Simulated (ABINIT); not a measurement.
# TiTeSe (P3m1) in ABINIT: phonons with LDA

Aim: the phonons of TiTeSe with LDA.

Everything below comes from runs of ABINIT 10.8.3 (patched build). Logs are shortened: lines on timing, memory, paths and dates and some standing lists are left out, and cuts for length are marked. The log counts tension as positive stress, the text compression.

### Step 1. The structure

The structure is trigonal, space group P3m1 (No. 156). Conventional cell: a = 3.685 Å, b = 3.685 Å, c = 6.635 Å, α = 90.00°, β = 90.00°, γ = 120.00°. Te (site symmetry 3m) has 3 Ti at 2.79 Å as nearest neighbours. Se (site symmetry 3m) is surrounded by 3 Ti at 2.54 Å. Ti (site symmetry 3m) has 3 Se at 2.54 Å and 3 Te at 2.79 Å as nearest neighbours.

The cell comes from a database or a generator and needn't be the stable form of this composition.

### Step 2. Phonons, LDA

Contents of run.abi:

```
# Datasets
ndtset 2

# Pseudopotentials
pp_dirpath "./"
pseudos "Te.hgh, Se.hgh, Ti.hgh"

# Structure
acell 3*1.0 Angstrom
rprim
     3.6851279116     0.0000000000     0.0000000000
    -1.8425639558     3.1914143876     0.0000000000
     0.0000000000     0.0000000000     6.6347506049
ntypat 3
znucl 52 34 22
natom 3
typat 1 2 3
xred
            2/3            1/3   0.2516679400
            1/3            2/3   0.7696176800
            0.0            0.0   0.9787153900

# Plane-wave basis
ecut 870.764360 eV

# k points
ngkpt 6 6 4
nshiftk 1
shiftk 0.0 0.0 0.5

# Exchange and correlation
ixc 7

# Bands and occupations
nband 16
occopt 3
tsmear 0.00183747

# SCF cycle
nstep 80

# Output
prteig 0
prtebands 0
prtwf 0
prtden 0
prtpot 0

# Dataset 1: ground state
kptopt1 1
tolvrs1 1.0e-15
prtwf1 1
tolwfr1 1.0e-14
nbdbuf1 4
nline1 6

# Dataset 2: response at q = 0 to atomic displacements
rfphon2 1
rfatpol2 1 3
rfdir2 1 1 1
getwfk2 1
kptopt2 2
nqpt2 1
qpt2 0.0 0.0 0.0
tolvrs2 1.0e-10
```

Contents of mrgddb.in:

```
merged_DDB
TiTeSe
2
runo_DS1_DDB
runo_DS2_DDB
```

Contents of anaddb.abi:

```
ddb_filepath "merged_DDB"
output_file "anaddb.abo"
outdata_prefix "ana"
asr 1
chneut 0
dipdip 0
dieflag 0
enunit 0
eivec 1
nph1l 1
qph1l 0.0 0.0 0.0 1.0
```

Potentials or basis: HGH LDA.

Command:

```
$ mpirun --bind-to none -np 4 abinit run.abi > log 2>&1
$ mrgddb < mrgddb.in > mrgddb.log 2>&1
$ anaddb anaddb.abi > anaddb.log 2>&1
```

run.abo:

```text
.Version 10.8.3 of ABINIT
 DATASET    1 : space group P3 m 1 (#156); Bravais hP (primitive hexag.)
================================================================================
 Values of the parameters that define the memory need for DATASET  1.
     intxc =       0    ionmov =       0      iscf =       7    lmnmax =       6
     lnmax =       6     mgfft =      64  mpssoang =       3    mqgrid =    3193
     natom =       3  nloc_mem =       1    nspden =       1   nspinor =       1
    nsppol =       1      nsym =       6    n1xccc =       0    ntypat =       3
    occopt =       3   xclevel =       1
       mpw =        4578          nfft =       82944          nkpt =          20
================================================================================
================================================================================

 DATASET    2 : space group P3 m 1 (#156); Bravais hP (primitive hexag.)
================================================================================
 Values of the parameters that define the memory need for DATASET  2 (RF).
     intxc =       0      iscf =       7    lmnmax =       6     lnmax =       6
     mgfft =      64  mpssoang =       3    mqgrid =    3193     natom =       3
  nloc_mem =       1    nspden =       1   nspinor =       1    nsppol =       1
      nsym =       6    n1xccc =       0    ntypat =       3    occopt =       3
   xclevel =       1
      nfft =       82944          nkpt =          72
================================================================================
================================================================================

--------------------------------------------------------------------------------
------------- Echo of variables that govern the present computation ------------
--------------------------------------------------------------------------------
 -outvars: echo values of preprocessed input variables --------
            acell      1.8897261259E+00  1.8897261259E+00  1.8897261259E+00 Bohr
              amu      1.27600000E+02  7.89600000E+01  4.78800000E+01
             ecut      3.20000000E+01 Hartree
           getwfk1          0
           getwfk2          1
              ixc           7
           jdtset        1    2
                       outvar_i_n : Printing only first  50 k-points.
           kptopt1          1
           kptopt2          2
         kptrlatt        6    0    0      0    6    0      0    0    4
          kptrlen      4.17832950E+01
            natom           3
            nband1         16
            nband2         16
           nbdbuf1          4
           nbdbuf2          2
           ndtset           2
            ngfft          36      36      64
             nkpt1         20
             nkpt2         72
            nline1          6
            nline2          4
             nqpt1          0
             nqpt2          1
            nstep          80
             nsym           6
           ntypat           3
                       prtocc : prtvol=0, do not print more k-points.
           occopt           3
        optdriver1          0
        optdriver2          1
           prtden           0
        prtebands           0
           prteig           0
            prtwf1          1
            prtwf2          0
           rfphon1          0
           rfphon2          1
            rprim      3.6851279116E+00  0.0000000000E+00  0.0000000000E+00
                      -1.8425639558E+00  3.1914143876E+00  0.0000000000E+00
                       0.0000000000E+00  0.0000000000E+00  6.6347506049E+00
           shiftk      0.00000000E+00  0.00000000E+00  5.00000000E-01
          spgroup         156
           tolvrs1     1.00000000E-15
           tolvrs2     1.00000000E-10
           tolwfr1     1.00000000E-14
           tolwfr2     0.00000000E+00
           tsmear      1.83747000E-03 Hartree
            typat      1  2  3
                       outvars : Printing only first  50 k-points.
           xangst      1.8425639558E+00  1.0638047959E+00  1.6697540171E+00
                       4.0581595325E-17  2.1276095917E+00  5.1062213679E+00
                       0.0000000000E+00  0.0000000000E+00  6.4935325258E+00
            xcart      3.4819412459E+00  2.0102997156E+00  3.1553777900E+00
                       7.6688100917E-17  4.0205994312E+00  9.6493599236E+00
                       0.0000000000E+00  0.0000000000E+00  1.2270998063E+01
             xred      6.6666666667E-01  3.3333333333E-01  2.5166794000E-01
                       3.3333333333E-01  6.6666666667E-01  7.6961768000E-01
                       0.0000000000E+00  0.0000000000E+00  9.7871539000E-01
            znucl       52.00000   34.00000   22.00000

================================================================================

 chkinp: Checking input parameters for consistency, jdtset=   1.

 chkinp: Checking input parameters for consistency, jdtset=   2.

================================================================================
== DATASET  1 ==================================================================

--- !DatasetInfo
iteration_state: {dtset: 1, }
[... 137 lines left out ...]
    1       0.000000000000      0.000000000000      0.080472809835
    2       0.000000000000      0.000000000000     -0.077949394577
    3       0.000000000000      0.000000000000     -0.002649990157

 cartesian coordinates (angstrom) at end:
    1      1.84256395580000     1.06380479586667     1.66975401714894
    2      0.00000000000000     2.12760959173333     5.10622136792173
    3      0.00000000000000     0.00000000000000     6.49353252582744

 cartesian forces (hartree/bohr) at end:
    1     -0.00000000000000    -0.00000000000000    -0.00642174912381
    2     -0.00000000000000    -0.00000000000000     0.00621375523968
    3     -0.00000000000000    -0.00000000000000     0.00020799388413
 frms,max,avg= 2.9794272E-03 6.4217491E-03   0.000E+00  0.000E+00  3.365E-06 h/b

 cartesian forces (eV/Angstrom) at end:
    1     -0.00000000000000    -0.00000000000000    -0.33021961698440
    2     -0.00000000000000    -0.00000000000000     0.31952414143287
    3     -0.00000000000000    -0.00000000000000     0.01069547555153
 frms,max,avg= 1.5320831E-01 3.3021962E-01   0.000E+00  0.000E+00  1.730E-04 e/A
 length scales=  1.889726125908  1.889726125908  1.889726125908 bohr
              =  1.000000000000  1.000000000000  1.000000000000 angstroms
 Fermi (or HOMO) energy (hartree) =   0.09333   Average Vxc (hartree)=  -0.32929
 Eigenvalues (hartree) for nkpt=  20  k points:
 kpt#   1, nband= 16, wtk=  0.01389, kpt=  0.0000  0.0000  0.1250 (reduced coord)
  -0.40850   -0.33888   -0.09065   -0.00020   -0.00020    0.06152    0.10386    0.10386
   0.12082    0.12082    0.12994    0.21001    0.21001    0.25771    0.31561    0.39826
      occupation numbers for kpt#   1
   2.00000    2.00000    2.00000    2.00000    2.00000    2.00000    0.00649    0.00649
   0.00000    0.00000    0.00000    0.00000    0.00000    0.00000    0.00000    0.00000
 prteigrs : prtvol=0 or 1, do not print more k-points.

--- !EnergyTerms
iteration_state     : {dtset: 1, }
comment             : Components of total free energy in Hartree
kinetic             :  1.15817398437897E+01
hartree             :  2.61650001373155E+00
xc                  : -5.07528926553510E+00
Ewald energy        : -2.07573967142151E+01
psp_core            :  1.92657605847250E+00
local_psp           : -9.79397303386448E+00
non_local_psp       : -1.89636654167751E+00
internal            : -2.13982096392984E+01
'-kT*entropy'       : -3.61953113135941E-04
total_energy        : -2.13985715924116E+01
total_energy_eV     : -5.82284796713388E+02
band_energy         : -1.49949714794461E+00
...

 Cartesian components of stress tensor (hartree/bohr^3)
  sigma(1 1)=  1.93869453E-04  sigma(3 2)=  0.00000000E+00
  sigma(2 2)=  1.93869453E-04  sigma(3 1)=  0.00000000E+00
  sigma(3 3)=  1.52988837E-04  sigma(2 1)=  0.00000000E+00

-Cartesian components of stress tensor (GPa)         [Pressure= -5.3029E+00 GPa]
- sigma(1 1)=  5.70383622E+00  sigma(3 2)=  0.00000000E+00
- sigma(2 2)=  5.70383622E+00  sigma(3 1)=  0.00000000E+00
- sigma(3 3)=  4.50108700E+00  sigma(2 1)=  0.00000000E+00

================================================================================
== DATASET  2 ==================================================================

--- !DatasetInfo
iteration_state: {dtset: 2, }
dimensions: {natom: 3, nkpt: 72, mband: 16, nsppol: 1, nspinor: 1, nspden: 1, mpw: 4578, }
cutoff_energies: {ecut:  32.0, pawecutdg:  -1.0, }
electrons: {nelect:   1.60000000E+01, charge:   0.00000000E+00, occopt:   3.00000000E+00, tsmear:   1.83747000E-03, }
meta: {optdriver: 1, rfphon: 1, }
...

 mkfilename : getwfk/=0, take file _WFK from output of DATASET   1.

 Exchange-correlation functional for the present dataset will be:
  LDA: Perdew-Wang 92 LSD fit to Ceperley-Alder data - ixc=7
  J.P.Perdew and Y.Wang, PRB 45, 13244 (1992)

 Real(R)+Recip(G) space primitive vectors, cartesian coordinates (Bohr,Bohr^-1):
 R(1)=  6.9638825  0.0000000  0.0000000  G(1)=  0.1435981  0.0829064  0.0000000
 R(2)= -3.4819412  6.0308991  0.0000000  G(2)=  0.0000000  0.1658128  0.0000000
 R(3)=  0.0000000  0.0000000 12.5378616  G(3)=  0.0000000  0.0000000  0.0797584
 Unit cell volume ucvol=  5.2657104E+02 bohr^3
 Angles (23,13,12)=  9.00000000E+01  9.00000000E+01  1.20000000E+02 degrees
 setup1 : take into account q-point for computing boxcut.

 getcut: wavevector=  0.0000  0.0000  0.0000  ngfft=  36  36  64
         ecut(hartree)=     32.000   => boxcut(ratio)=   2.00455
--------------------------------------------------------------------------------

 ==>  initialize data related to q vector <==

 The list of irreducible perturbations for this q vector is:
    1)    idir= 1    ipert=   1
    2)    idir= 3    ipert=   1
    3)    idir= 1    ipert=   2
    4)    idir= 3    ipert=   2
    5)    idir= 1    ipert=   3
    6)    idir= 3    ipert=   3
[... 295 lines left out ...]
 2DEtotal=    0.1785592576E+02 Ha. Also 2DEtotal=    0.485884492657E+03 eV
    (2DErelax=   -5.1755216521E+03 Ha. 2DEnonrelax=    5.1933775779E+03 Ha)
    (  non-var. 2DEtotal :    1.7855925825E+01 Ha)

================================================================================

 ---- first-order wavefunction calculations are completed ----

 ==> Compute Derivative Database <==

  Dynamical matrix, in cartesian coordinates,
   if specified in the inputs, asr has been imposed
     j1       j2             matrix element
  dir pert dir pert     real part    imaginary part

   1    1   1    1         0.0262511440         0.0000000000
   1    1   1    2        -0.0120981789         0.0000000000
   1    1   1    3        -0.0141529651        -0.0000000000

   2    1   2    1         0.0262511440         0.0000000000
   2    1   2    2        -0.0120981789        -0.0000000000
   2    1   2    3        -0.0141529651        -0.0000000000
[... 25 lines left out ...]
   3    3   3    1        -0.0608812403        -0.0000000000
   3    3   3    2        -0.0529810629        -0.0000000000
   3    3   3    3         0.1138623032         0.0000000000

  Phonon wavevector (reduced coordinates) :  0.00000  0.00000  0.00000
 Phonon energies in Hartree :
   0.000000E+00  0.000000E+00  0.000000E+00  4.679391E-04  4.679391E-04
   6.994831E-04  7.818012E-04  7.818012E-04  1.272658E-03
 Phonon frequencies in cm-1    :
   0.000000E+00  0.000000E+00  0.000000E+00  1.027008E+02  1.027008E+02
   1.535188E+02  1.715855E+02  1.715855E+02  2.793161E+02

== END DATASET(S) ==============================================================
================================================================================

 -outvars: echo values of variables after computation  --------
            acell      1.8897261259E+00  1.8897261259E+00  1.8897261259E+00 Bohr
           etotal1    -2.1398571592E+01
           etotal2     1.7855925761E+01
            fcart1    -0.0000000000E+00 -0.0000000000E+00 -6.4217491238E-03
                      -0.0000000000E+00 -0.0000000000E+00  6.2137552397E-03
                      -0.0000000000E+00 -0.0000000000E+00  2.0799388413E-04
            fcart2     0.0000000000E+00  0.0000000000E+00  0.0000000000E+00
                       0.0000000000E+00  0.0000000000E+00  0.0000000000E+00
                       0.0000000000E+00  0.0000000000E+00  0.0000000000E+00
            rprim      3.6851279116E+00  0.0000000000E+00  0.0000000000E+00
                      -1.8425639558E+00  3.1914143876E+00  0.0000000000E+00
                       0.0000000000E+00  0.0000000000E+00  6.6347506049E+00
           strten1     1.9386945265E-04  1.9386945275E-04  1.5298883744E-04
                       0.0000000000E+00  0.0000000000E+00  0.0000000000E+00
           strten2     0.0000000000E+00  0.0000000000E+00  0.0000000000E+00
                       0.0000000000E+00  0.0000000000E+00  0.0000000000E+00
           xangst      1.8425639558E+00  1.0638047959E+00  1.6697540171E+00
                       4.0581595325E-17  2.1276095917E+00  5.1062213679E+00
                       0.0000000000E+00  0.0000000000E+00  6.4935325258E+00
             xred      6.6666666667E-01  3.3333333333E-01  2.5166794000E-01
                       3.3333333333E-01  6.6666666667E-01  7.6961768000E-01
                       0.0000000000E+00  0.0000000000E+00  9.7871539000E-01
 Calculation completed.
```

Wall time 2.9 min (4 MPI ranks of Arm Neoverse V2, shared host); peak memory 0.56 GiB.

What came out:

* Free energy: -582.2848 eV
* Largest force: 0.330 eV/Å
* Highest phonon frequency at Γ, LO-TO splitting left out: 279 cm⁻¹

Forces on the atoms (eV/Å):
```
Te   0.000  0.000 -0.330
Se   0.000  0.000  0.320
Ti   0.000  0.000  0.011
```

Phonon frequencies in cm⁻¹ (negative: imaginary):
```csv
q point,frequencies
"(0.000, 0.000, 0.000)",0 0 0 103 103 154 172 172 279
```

Caveat: the atoms weren't relaxed first, which shifts response properties; the cutoff is too short for stress, so the log's stress isn't used; the mesh is coarse for a metal's response; HGH potentials are hard and often keep d shells in the core, so these values are rough.
